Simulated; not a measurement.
**LDA, PBE, PBEsol and r²SCAN on ZrRh**

```xyz
2
Lattice="3.2950 0.0000 0.0000 0.0000 3.2950 0.0000 0.0000 0.0000 3.2950" Properties=species:S:1:pos:R:3 pbc="T T T"
Zr    1.6475    1.6475    1.6475
Rh    0.0000    0.0000    0.0000
```

Atom numbers follow the list: Zr1, Rh2.

The cell is COD entry 1523579, as deposited and not checked against the literature; nothing was relaxed.

Spin polarisation is left out, and whether a magnetic state lies lower isn't shown here.

One fixed cell is solved with several functionals by all-electron LAPW, scalar-relativistically. A positive pressure means that the functional wants a larger cell.

Settings: a Γ-centred 10×10×10 k mesh, Fermi–Dirac smearing of 0.03 eV, basis error target 0.25 meV/atom, no spin polarisation.

Question: Order the settings by the pressure that they give at this fixed cell, lowest first.
A. PBE
B. LDA
C. r²SCAN
D. PBEsol

Answer: B (-10.50 GPa), D (-6.51 GPa), C (-2.44 GPa), A (-0.30 GPa).

| setting | P (GPa) | lowest level at Γ above −25 eV, from the valence-band top or, without a gap, the Fermi level (eV) |
| --- | --- | --- |
| PBE | -0.30 | -6.98 |
| LDA | -10.50 | -7.01 |
| PBEsol | -6.51 | -7.02 |
| r²SCAN | -2.44 | -7.37 |

Cost: 4 timed runs behind this (inputs of 2 atoms) took 8.9 to 44 s of wall time each, on one thread (processor not recorded). The program was a development build.
